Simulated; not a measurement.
A 4-atom cell of YN from a materials database, 4 atoms and 32 valence electrons in a cell of about 69 Å³, was run 20 times, each time on 2 threads of Arm Neoverse V1 (shared host).

```
                               run   k mesh  irreducible k  cutoff (eV)  plane waves  bands  SCF iterations  wall time  peak host memory (GiB)
                   relaxation, PBE    6×6×6             28          420         1373     20              25          ?                       ?
                relaxation, r2SCAN    6×6×6             28          500         1751     20              24       11 s                     0.5
                        bands, PBE  12×12×6             76          420         1373     21               6          ?                       ?
              single point, r2SCAN  12×12×6             76          500         1751     21               7          ?                       ?
               single point, HSE06    6×6×4             21          420         1373     21              14          ?                       ?
             single point, PBE+SOC  12×12×6             76          420         1373     42               8          ?                       ?
                single point, PBE0    6×6×4             21          420         1373     21              15       77 s                     1.5
                 single point, LDA  12×12×6             76          420         1373     21               7      3.5 s                    0.36
G0W0, PBE, 204 empty bands, 120 eV    6×6×4             21          420         1373     20               6    2.6 min                    0.59
                relaxation, PBEsol    6×6×6             28          420         1337     20              40          ?                       ?
                 Γ phonons, PBEsol    6×6×4             47          420         1337     20              12       69 s                    0.89
            field response, r2SCAN    6×6×4             47          500         1751     20              13          ?                       ?
               field response, PBE    6×6×4             47          420         1373     20              13       32 s                    0.59
G0W0, PBE, 508 empty bands, 220 eV    6×6×4             21          420         1373     20               6     25 min                     1.7
            single point, DDH-PBE0    6×6×4             21          420         1373     21              13          ?                       ?
                   relaxation, LDA    6×6×6             28          420         1289     20              40          ?                       ?
           single point, HSE06+SOC    6×6×4             21          420         1373     42              16      6 min                     1.8
                 relaxation, HSE06    6×6×4             21          420         1361     20              58          ?                       ?
             single point, LC-ωPBE    6×6×4             21          420         1373     21              19       42 s                     1.8
        single point, Hartree-Fock    6×6×4             21          420         1373     21              25       88 s                     1.6
```

Question: Estimate the missing times and memories.

Answer:
```csv
run,wall time,peak host memory (GiB)
"relaxation, PBEsol",7.5 s,0.35
"relaxation, LDA",6.5 s,0.34
"single point, HSE06",76 s,1.5
"relaxation, HSE06",95 s,1.6
"single point, DDH-PBE0",100 s,1.6
"single point, PBE+SOC",25 s,0.64
"bands, PBE",4.8 s,0.38
"relaxation, PBE",4.9 s,0.35
"single point, r2SCAN",9.4 s,0.53
"field response, r2SCAN",2.4 min,1.2
```

Only the levels marked +SOC include spin-orbit coupling.
